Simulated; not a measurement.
# ZrH (P4_2/mmc): further runs, part 2 of 2

The steps go on from the part before.

## Step 5: Relaxation of cell and atoms, PBE+D4

input.yaml reads:

```yaml
crystal:
  lattice:
    - [3.2427916985, 0.0, 0.0]
    - [0.0, 3.2427916985, 0.0]
    - [0.0, 0.0, 4.948]
  atoms:
    - { symbol: Zr, position: [0.5, 0.0, 0.5] }
    - { symbol: Zr, position: [0.0, 0.5, 0.0] }
    - { symbol: H, position: [0.0, 0.0, 0.25] }
    - { symbol: H, position: [0.0, 0.0, 0.75] }
hamiltonian:
  xc: pbe
  pseudopotentials: { kind: paw }
  dispersion: d4
kpoints:
  mp_grid: { grid: [8, 8, 6] }
scf:
  occupations: { method: fermi_dirac, width: 0.05 }
output:
  forces: true
  stress: true
  eigenvalues: true
  write_density: true
  write_potential: true
  elf: true
  volumetric_format: npy
relax:
  f_tol: 0.01
  max_steps: 40
  cell: { stress_tol: 0.05 }
```

Potentials or basis: built-in PAW.

Command:

```sh
dft run input.yaml --threads 2 --pin off --max-ram 5632MiB --backend cpu --events-out ev --progress --plain --runs-dir out
```

What it wrote:

```text
Warning: RAYON_NUM_THREADS=2 ignored (pool sized by the plan → 2); use --threads N
Engine: dft, aarch64-unknown-linux-gnu
Pseudopotentials: kind: paw
Pseudopotential: Zr, paw, valence charge 12, recommended cutoff 420 eV (normal), Zr.paw
Pseudopotential: H, paw, valence charge 1, recommended cutoff 420 eV (normal), H.paw
Functional definition: PBE
  parameter kappa = 0.804
  parameter beta = 0.06672455060314922
  exchange = pbe_x(kappa = kappa, mu = beta*pi^2/3)
  correlation = pbe_c(beta = beta)
Crystal: 4 atoms, lattice volume = 52.032 Å³
[... 95 lines left out ...]
  atom   4  H     -0.00000000     0.00000000     0.00000000
  max |Σ_I F_I| component: 8.67e-19 eV/Å
--- Stress (GPa, compression-positive) ---
        0.039001       0.000000       0.000000
        0.000000       0.039001      -0.000000
        0.000000      -0.000000      -0.017923
  P = ⅓ Tr σ = 0.0200 GPa (0.200 kbar)
--- Band table (eV; the first three rows and the last of 60) ---
  k-point 0: bands = ["-35.9340", "-35.8292", "-14.3174", "-13.7787", "-13.7787", "-13.6094", "-13.5627", "-13.5627", "4.4382", "9.3079", "9.9277", "10.0930", "12.8822", "13.7675", "13.7675", "15.0468", "16.5209"]
  k-point 1: bands = ["-35.9270", "-35.8363", "-14.2732", "-13.7684", "-13.7684", "-13.6605", "-13.5734", "-13.5734", "4.6523", "8.4960", "10.2376", "10.5432", "12.7985", "13.9214", "13.9214", "14.6824", "16.5845"]
  k-point 2: bands = ["-35.9080", "-35.8556", "-14.1503", "-13.7970", "-13.7433", "-13.7433", "-13.5992", "-13.5992", "5.2658", "7.3289", "10.6458", "11.2161", "12.5258", "13.8029", "14.3676", "14.3676", "16.1730"]
  k-point 59: bands = ["-35.7836", "-35.7836", "-14.2652", "-14.2652", "-14.0536", "-14.0536", "-13.8197", "-13.8197", "7.4562", "7.4562", "10.9246", "10.9246", "12.6469", "12.6469", "14.5450", "14.5450", "18.2855"]
--- Relaxed structure (4 steps of the walk, 3 accepted, 1 SCFs on fresh bases) ---
  F+E_penalty+E_count = -8401.79571251 eV   max|allowed force component| = 3.253e-19 eV/Å   (the final SCF, on the basis selected at the relaxed cell)
  cell:  # Å, volume = 51.4722 Å³
    - [3.2023605733478337, -1.6729011235225867e-34, 0.0]
    - [-5.018703370567761e-34, 3.2023605733478337, 0.0]
    - [0.0, 0.0, 5.0191780574721845]
  atoms:
    - { symbol: Zr, position: [0.49999999999999994, -2.7259590932937632e-36, 0.5] }
    - { symbol: Zr, position: [-4.17593733440745e-36, 0.49999999999999994, -4.865425283920866e-36] }
    - { symbol: H, position: [-4.1759373344074667e-36, 9.859852039573187e-37, 0.25] }
    - { symbol: H, position: [-4.639930371563852e-37, 9.859852039573187e-37, 0.75] }
```

rho_z.tsv:

```text
# z_ang	rho[e/angstrom^3]
# format = dft-planar-average/11
# lattice	3.202360573	-0.000000000	0.000000000
# lattice	-0.000000000	3.202360573	0.000000000
# lattice	0.000000000	0.000000000	5.019178057
# sites	4
# site	40	1.601180287	-0.000000000	2.509589029
# site	40	-0.000000000	1.601180287	-0.000000000
# site	1	-0.000000000	0.000000000	1.254794514
# site	1	-0.000000000	0.000000000	3.764383543
0.000000	8.446787e-1
0.139422	8.289821e-1
0.278843	7.707939e-1
0.418265	6.595113e-1
0.557686	5.166128e-1
0.697108	3.864650e-1
[... 28 lines left out ...]
4.740335	7.707939e-1
4.879756	8.289821e-1
```

v_z.tsv:

```text
# z_ang	v_es[eV]	v_tot[eV]
# format = dft-planar-average/11
# xc	pbe
# density_cutoff_ev	1680
# datasets	Zr=:simpson_from_first_knot:soft	H=:simpson_from_first_knot:soft
# lattice	3.202360573	-0.000000000	0.000000000
# lattice	-0.000000000	3.202360573	0.000000000
# lattice	0.000000000	0.000000000	5.019178057
# sites	4
# site	40	1.601180287	-0.000000000	2.509589029
# site	40	-0.000000000	1.601180287	-0.000000000
# site	1	-0.000000000	0.000000000	1.254794514
# site	1	-0.000000000	0.000000000	3.764383543
0.000000	-2.535366e0	-1.506158e1
0.139422	-1.992183e0	-1.443682e1
0.278843	-4.471308e-1	-1.263618e1
0.418265	1.883182e0	-9.884193e0
0.557686	4.634364e0	-6.597229e0
0.697108	7.319642e0	-3.371313e0
[... 28 lines left out ...]
4.740335	-4.471308e-1	-1.263618e1
4.879756	-1.992183e0	-1.443682e1
```

Wall time 9.6 s (2 threads of Arm Neoverse V1, shared host); peak memory 0.36 GiB.

Results:

```
Free energy                            : -8401.7957 eV
Relaxed volume                         : 12.87 Å³/atom
Relaxed cell                           : a = 3.202 Å, b = 3.202 Å, c = 5.019 Å, α = 90.00°, β = 90.00°, γ = 90.00°
Space group after relaxing (to 0.05 Å) : P4_2/mmc (No. 131)
Energy gained by relaxing              : 1.7 meV/atom
Ionic steps                            : 4
Pressure after relaxing                : 0.0 GPa
Band gap on the k mesh                 : none (metal or under the smearing width)
```

Step by step:
| step | energy change (eV) | largest force (eV/Å) | volume (Å³) |
| --- | --- | --- | --- |
| 1 | 0.0000 | 0.0000 | 52.03 |
| 2 | -0.0067 | 0.0000 | 51.53 |
| 3 | -0.0069 | 0.0000 | 51.47 |
| 4 | -0.0067 | 0.0000 | 51.47 |

Final structure:
```
CELL_PARAMETERS angstrom
3.20236 0.00000 0.00000
0.00000 3.20236 0.00000
0.00000 0.00000 5.01918
ATOMIC_POSITIONS crystal
Zr 0.50000 0.00000 0.50000
Zr 0.00000 0.50000 0.00000
H 0.00000 0.00000 0.25000
H 0.00000 0.00000 0.75000
```

Levels at points of the mesh, in eV from the Fermi level:
```csv
k point,band 9,band 10,band 11,band 12,band 13,band 14,band 15,band 16,band 17
"(0.00, 0.00, 0.00)",-8.48,-3.61,-2.99,-2.82,-0.04,0.85,0.85,2.13,3.60
"(0.00, 0.00, -0.50)",-6.72,-6.72,-1.74,-1.74,-0.07,-0.07,1.97,1.97,2.52
"(0.00, -0.50, 0.00)",-6.34,-5.51,-1.87,-0.80,-0.52,-0.22,1.81,2.04,2.45
"(0.00, -0.50, -0.50)",-7.35,-4.02,-2.75,-0.21,0.21,0.61,0.80,1.27,4.07
"(-0.50, -0.50, 0.00)",-6.74,-3.82,-2.89,-2.89,-1.85,3.05,3.92,4.36,4.36
"(-0.50, -0.50, -0.50)",-5.46,-5.46,-1.99,-1.99,-0.27,-0.27,1.63,1.63,5.37
```

Caveat: the plane-wave basis is chosen anew once the cell has moved, so the energies of steps on either side of that aren't comparable; pairwise dispersion overbinds metals, which lowers pressure and volume.

## Step 6: Overview

| level | gap on the mesh (eV) | pressure (GPa) | relaxed volume (Å³/atom) |
| --- | --- | --- | --- |
| PBE | none | 0.0 | 13.09 |
| PBE+D3(BJ) | none | 0.0 | 12.65 |
| PBE+D3(BJ)-ATM | none | 0.0 | 12.72 |
| PBE+D4 | none | 0.0 | 12.87 |

Alike in all rows: task relaxation of cell and atoms; potentials or basis built-in PAW; no spin polarisation; cell relaxed; k mesh 8 × 8 × 6; cutoff (eV) 420; smearing fermi-dirac 0.05 eV.

Caveats: the plane-wave basis is chosen anew once the cell has moved, so the energies of steps on either side of that aren't comparable; pairwise dispersion overbinds metals, which lowers pressure and volume (some runs).

Total energies depend on the potentials used, so only differences within one code and one set of settings carry meaning.
